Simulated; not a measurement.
## CdCl₂: computed DOS

```cif
data_structure
_symmetry_space_group_name_H-M 'R-3m:H'
_symmetry_Int_Tables_number 166
_cell_length_a 3.8535
_cell_length_b 3.8535
_cell_length_c 17.4576
_cell_angle_alpha 90.000
_cell_angle_beta 90.000
_cell_angle_gamma 120.000
_cell_volume 224.50
loop_
_atom_site_label
_atom_site_type_symbol
_atom_site_symmetry_multiplicity
_atom_site_Wyckoff_symbol
_atom_site_fract_x
_atom_site_fract_y
_atom_site_fract_z
_atom_site_occupancy
Cd1 Cd 3 a 0.00000 0.00000 0.00000 1
Cl1 Cl 6 c 0.00000 0.00000 0.75000 1
```

The runs use the primitive cell with vectors (1.927, 1.112, 5.819), (-1.927, 1.112, 5.819), (0.000, -2.225, 5.819) Å, to which the k mesh refers.

The cell is COD entry 1011332, as deposited and not checked against the literature; nothing was relaxed. It is an old determination, and later ones may differ.

Computed with DFT, PBEsol, all-electron LAPW, scalar-relativistic.

Settings: a Γ-centred 8×8×8 k mesh, Fermi–Dirac smearing of 0.02 eV, basis error target 1 meV/atom, no spin polarisation.

States per eV and cell, averaged over 0.6 eV, from -6.9 to 5.5 eV, with energies (bin centres) from the valence-band top; empty bins are left out. The partial columns, the largest 4 alone, are projections on Löwdin-orthogonalised atomic shells (those that the program's projection atoms carry: the occupied ones and, for some elements, an empty d or f shell; other empty shells have no column), summed over atoms of an element. Weights on diffuse s and p shells depend on that basis and aren't pure angular character.

```tsv
E (eV)	total	Cl 3p	Cd 4d	Cd 5s	Cl 3s
-6.7	1.49	0.10	1.38	0.00	0.00
-6.1	15.18	0.53	14.50	0.02	0.11
-3.7	0.12	0.08	0.01	0.03	0.00
-3.1	3.12	2.09	0.11	0.80	0.11
-2.5	1.95	1.81	0.04	0.03	0.02
-1.9	2.64	2.49	0.06	0.01	0.01
-1.3	4.04	3.86	0.06	0.01	0.01
-0.7	3.65	3.47	0.14	0.00	0.00
-0.1	4.49	4.22	0.24	0.00	0.00
3.5	0.03	0.01	0.00	0.02	0.00
4.1	0.24	0.07	0.00	0.15	0.02
4.7	2.58	0.77	0.00	1.55	0.08
5.3	0.48	0.15	0.00	0.30	0.00
```

Q: Which of the resolved shells contributes most in the top eV of the valence band?

A: Cl 3p, with 94 % of all states there; Cd 4d follows with 5 %.

Q: Where is the centre of the filled Cd 4d states between -12 eV and the top of the filled states?

A: -6.03 eV from the valence-band top.

Cost: the run behind this (3 atoms in its input) needed 27 s (wall time) on one thread of Intel Xeon 6975P-C (Granite Rapids), with a peak memory of 0.51 GiB. The command was `dft run input.yaml --threads 1 --pin off --max-ram 4096MiB --backend cpu --events-out ev --progress --plain --runs-dir out`. The host was shared with other jobs. The program was a development build.
